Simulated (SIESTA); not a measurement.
Crystal: HgS.

```xyz
2
Lattice="0.0000 2.9259 2.9259 2.9259 0.0000 2.9259 2.9259 2.9259 0.0000" Properties=species:S:1:pos:R:3 pbc="T T T"
Hg    0.0000    0.0000    0.0000
S     4.3888    4.3888    4.3888
```

Measurements of this composition are mostly on another form, of space group No. 152.

Base run:

```yaml
Program: SIESTA 5.4.2
Functional: PBE
Potentials_or_basis: PseudoDojo 0.4 standard (PBE files)
Basis: DZP (energy shift 0.003 Ry; two zetas on semicore shells)
Grid_cutoff: 800 Ry
Energy_shift: 0.003 Ry
k_mesh: 8 × 8 × 8
Occupations: fermi-dirac, width 0.05 eV
Spin: no spin polarisation
```

Its results: band gap on the k mesh none (metal or under the smearing width); pressure 5.1 GPa.

Question: The run is repeated on the same cell with these changes: functional from PBE to RPBE. What comes out?

Answer: Band gap on the k mesh none (metal or under the smearing width); pressure 7.3 GPa.

RPBE binds less tightly than PBE, so the same cell stands under more pressure.

Caveats: short orbitals over semicore shells can move pressures by several GPa; the valence orbitals were made in a potential fitted to the semicore shell under them, which widens gaps by tenths of an eV or more; spin-orbit coupling is left out, which moves the levels of the heavy elements; the basis of atomic orbitals isn't converged, which shifts pressures, moduli and gaps; the potentials were made for another functional, which shifts forces and pressure (some runs).

Wall times with 2 atoms in the input: RPBE band structure, 16 s on one thread of Intel Xeon 6975P-C (Granite Rapids); PBE band structure, 21 s on one thread of Arm Neoverse V1. This isn't a like-for-like benchmark. The hosts were shared, so the times are rough.
